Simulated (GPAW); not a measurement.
SnO:

```
Sn O
1.0
     3.81370    0.00000    0.00000
     0.00000    3.81370    0.00000
     0.00000    0.00000    4.88691
Sn O
2 2
Direct
  0.50000 0.00000 0.76463
  0.00000 0.50000 0.23537
  0.00000 0.00000 0.00000
  0.50000 0.50000 0.00000
```

The cell is a database's computed one.

```yaml
Program: GPAW 26.7.0
Task: relaxation of cell and atoms
Functional: PBEsol
Dispersion: D3(BJ)
Potentials_or_basis: PAW data sets generated in the run's folder for this functional
Cutoff: 800 eV
Basis: pw
k_mesh: 5 × 5 × 4
Occupations: fermi-dirac, width 0.05 eV
Spin: no spin polarisation
```

At the start: pressure -3.2 GPa; volume 17.77 Å³/atom.

Task: Where does the relaxation end?

Result: Over 12 steps the energy falls by 17.6 meV/atom and the volume is 16.08 Å³/atom (-9.5 %); space group P4/nmm (No. 129, to 0.05 Å).

The path:
| step | energy change (eV) | largest force (eV/Å) | pressure (GPa) | volume (Å³) |
| --- | --- | --- | --- | --- |
| 1 | 0.0000 | 0.0205 | -3.17 | 71.08 |
| 2 | -0.0049 | 0.0657 | -2.86 | 70.81 |
| 3 | -0.0310 | 0.4335 | 0.29 | 68.06 |
| 4 | -0.0356 | 0.3845 | 0.44 | 67.62 |
| 5 | -0.0483 | 0.0327 | 0.10 | 66.17 |
| 6 | -0.0495 | 0.0454 | -0.01 | 65.91 |
| 7 | -0.0521 | 0.1385 | -0.21 | 65.58 |
| 8 | -0.0582 | 0.2569 | -0.51 | 64.89 |
| 9 | -0.0645 | 0.2628 | -0.53 | 64.25 |
| 10 | -0.0687 | 0.1513 | -0.32 | 64.11 |
| 11 | -0.0703 | 0.0280 | -0.09 | 64.28 |
| 12 | -0.0704 | 0.0013 | -0.01 | 64.32 |

Final structure:
```yaml
crystal:
  lattice:
    - [3.75873, 0.00000, 0.00000]
    - [0.00000, 3.75873, 0.00000]
    - [0.00000, 0.00000, 4.55235]
  atoms:
    - { symbol: Sn, position: [0.50000, 0.00000, 0.74611] }
    - { symbol: Sn, position: [0.00000, 0.50000, 0.25389] }
    - { symbol: O, position: [0.00000, 0.00000, 0.00000] }
    - { symbol: O, position: [0.50000, 0.50000, 0.00000] }
```

Caveat: the real-space grid changes only in steps as the cell moves; pairwise dispersion overbinds metals, which lowers pressure and volume.

The PBEsol+D3(BJ) cell relaxation behind this (4 atoms in its input) needed 4.9 min on one thread of Arm Neoverse V2. The host was shared with other jobs, which can slow a run.
